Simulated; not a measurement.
CaF2: energy along a strain

CaF2, P4/mmm, a = 3.747 Å, c = 3.020 Å. This isn't the usual stable structure of the compound. The program: PBE, PAW, 420 eV, Γ-centred 6×6×8 mesh on 3 atoms, Gaussian smearing 0.05 eV; no spin polarisation. Cell vectors (Å): 3.747 0.000 0.000; 0.000 3.747 0.000; 0.000 0.000 3.020. The cell is strained by x per cent times the pattern (1 1 0 0 0 0) in the order xx yy zz yz xz xy (engineering shears), with fractional coordinates held. y is the free energy over the start, V0 = 14.133 Å³/atom. Points with a strain past 8.5 % were computed too (3) and aren't used here.

```
x (%) y (meV/atom)
-7.50             ?
-5.00         50.35
-2.50         11.91
 0.00          0.00
 2.50         10.60
 5.00         40.20
 7.50         85.94
```

Problem. Fit y = c2 x² + c3 x³ to the other rows, get the stiffness along the pattern, and predict the missing energy.

Solution. Least squares on the rows shown. y = 1.8162 x² − 0.038784 x³. The clamped-ion stiffness p·C·p = 2 × 18.16 eV × 160.2 / 14.133 Å³ = 412 GPa. At x = -7.50 the fit asked for gives 118.52 meV/atom. The run gave 120.14 meV/atom, so the fit is 1.62 meV/atom too low, 1.3 % of the span of the series, against an rms of 0.19 meV/atom on the fitted rows. The row lies outside the fitted range. With a term in x⁴ added, a fit to the same known rows predicts 120.19 meV/atom, so most of the miss is curvature that the known rows already hold.

Cost: 10 runs of about 0.87 core-minutes in all, on AMD EPYC 7571 (shared hosts).